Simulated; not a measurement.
## A run on TiO$_{2}$ that went wrong

Someone meant to compute TiO$_{2}$ with PBE, plane waves and PAW and wrote this input.

```yaml
crystal:
  lattice:
    - [2.706034, -2.706655, 0.0]
    - [2.706034, 2.706655, 0.0]
    - [-2.633531, 0.0, 4.796637]
  atoms:
    - { symbol: Ti, position: [2.0477, 1.9807, 1.1992] }
    - { symbol: Ti, position: [0.7309, -1.9807, 3.5975] }
    - { symbol: O, position: [-0.6205, -0.6563, 3.2001] }
    - { symbol: O, position: [3.399, 0.6563, 1.5966] }
    - { symbol: O, position: [2.0823, -0.6563, 3.9949] }
    - { symbol: O, position: [0.6963, 0.6563, 0.8018] }
basis:
  ecutwfc: 420
kpoints:
  mp_grid: { grid: [6, 6, 4] }
hamiltonian:
  xc: pbe
scf:
  occupations: { method: gaussian, width: 0.1 }
  max_iter: 75
output:
  forces: true
  stress: true
  eigenvalues: true
```

Command:

```bash
dft run input.yaml --threads 1 --pin off --max-ram 2560MiB --backend cpu --events-out ev --progress --plain --runs-dir out
```

From the log (HF is the Harris–Foulkes energy, dr2 the density residual in eV):

```text
Pseudopotential: Ti, paw, valence charge 12, recommended cutoff 420 eV (normal)
Pseudopotential: O, paw, valence charge 6, recommended cutoff 420 eV (normal)
Crystal: 6 atoms, lattice volume = 70.264 Å³
Basis set: ecut = 420 eV, 1363 PW (Γ), exchange–correlation on 54×54×80 points (8 copies of the dense FFT grid, shifted against one another)
Bands: 30, of which v1, the nominal top of the filled ones, is band 24 counted from 1 (23 counted from 0)
Symmetry: 1 space group operations
Space group: P1 (ITA 1), of the structure as read, at distance tolerance 4.1e-5 Å
k-points: 76 of 144 (time reversal used)
Initial density: superposition of atomic densities, corrected by the library's trained network
SCF iter   1: HF=-7261.066076 eV  Δρ=1.30e-2  dr2=6.05e-2
SCF iter   2: HF=-7261.066158 eV  Δρ=4.15e-3  dr2=5.55e-3
SCF iter   3: HF=-7261.065623 eV  Δρ=1.56e-3  dr2=1.29e-3
SCF iter   4: HF=-7261.065418 eV  Δρ=6.26e-4  dr2=2.74e-4
SCF iter   5: HF=-7261.065364 eV  Δρ=1.79e-4  dr2=2.41e-5
SCF iter   6: HF=-7261.065362 eV  Δρ=5.43e-5  dr2=2.60e-6
SCF iter   7: HF=-7261.065362 eV  Δρ=1.27e-5  dr2=1.10e-7
SCF iter   8: F=-7261.065362 eV  HF=-7261.065362 eV  Δρ=4.23e-6  dr2=1.01e-8
SCF 1 converged in 8 iterations: F = -7261.065362 eV  dr2 = 1.01e-8
SCF converged after 8 iterations
Free energy (F): -7261.065362 eV
E sigma→0 (E₀):  -7261.053294 eV
Entropy (-TS):   -0.024135 eV (-4.023 meV/atom)
Fermi energy:    10.632661 eV
--- Forces (eV/Å), atoms counted from 1 ---
  atom   1  Ti    -1.06719980     0.15723029    -1.18202245
  atom   2  Ti     1.06315890    -0.15767966     1.18238394
  atom   3  O      2.43310085    -5.64938986     2.17048369
  atom   4  O     -2.42805041     5.64395575    -2.16189992
  atom   5  O     -0.40214973     3.93816190    -3.04919372
  atom   6  O      0.40114055    -3.93227929     3.04024296
--- Stress (GPa, compression-positive) ---
        7.420329      -5.275967       2.020292
       -5.275967      21.455328     -23.901981
        2.020290     -23.901988      42.625910
  P = ⅓ Tr σ = 23.8339 GPa (238.339 kbar)
```

Question: The run finished without an error. What is wrong all the same?

Answer: The fault is Cartesian positions typed as fractional ones. The positions, taken modulo the cell, no longer form the crystal. The cure is fractional positions.

The change to the input (which also takes the mesh and smearing and iteration limit of the reference run):

```diff
 crystal:
   atoms:
-    - { symbol: Ti, position: [2.0477, 1.9807, 1.1992] }
-    - { symbol: Ti, position: [0.7309, -1.9807, 3.5975] }
-    - { symbol: O, position: [-0.6205, -0.6563, 3.2001] }
-    - { symbol: O, position: [3.399, 0.6563, 1.5966] }
-    - { symbol: O, position: [2.0823, -0.6563, 3.9949] }
-    - { symbol: O, position: [0.6963, 0.6563, 0.8018] }
+    - { symbol: Ti, position: [0.13411, 0.86589, 0.25] }
+    - { symbol: Ti, position: [0.86589, 0.13411, 0.75] }
+    - { symbol: O, position: [0.331221, 0.088755, 0.667149] }
+    - { symbol: O, position: [0.668779, 0.911245, 0.332851] }
+    - { symbol: O, position: [0.911245, 0.668779, 0.832851] }
+    - { symbol: O, position: [0.088755, 0.331221, 0.167149] }
 kpoints:
-  mp_grid: { grid: [6, 6, 4] }
+  mp_grid: { grid: [8, 8, 6] }
 scf:
-  occupations: { method: gaussian, width: 0.1 }
-  max_iter: 75
+  occupations: { method: gaussian, width: 0.02 }
```

The mended run converges, with a pressure of -1.66 GPa, a largest force of 0.128 eV/Å, a gap on the mesh of 2.07 eV. The faulty run's energy lay 2.74 eV per atom higher.

The mended run took 37 s on 1 thread of Intel(R) Xeon(R) Processor @ 2.50GHz (Skylake/Cascade Lake) (shared host), peak memory 0.47 GiB.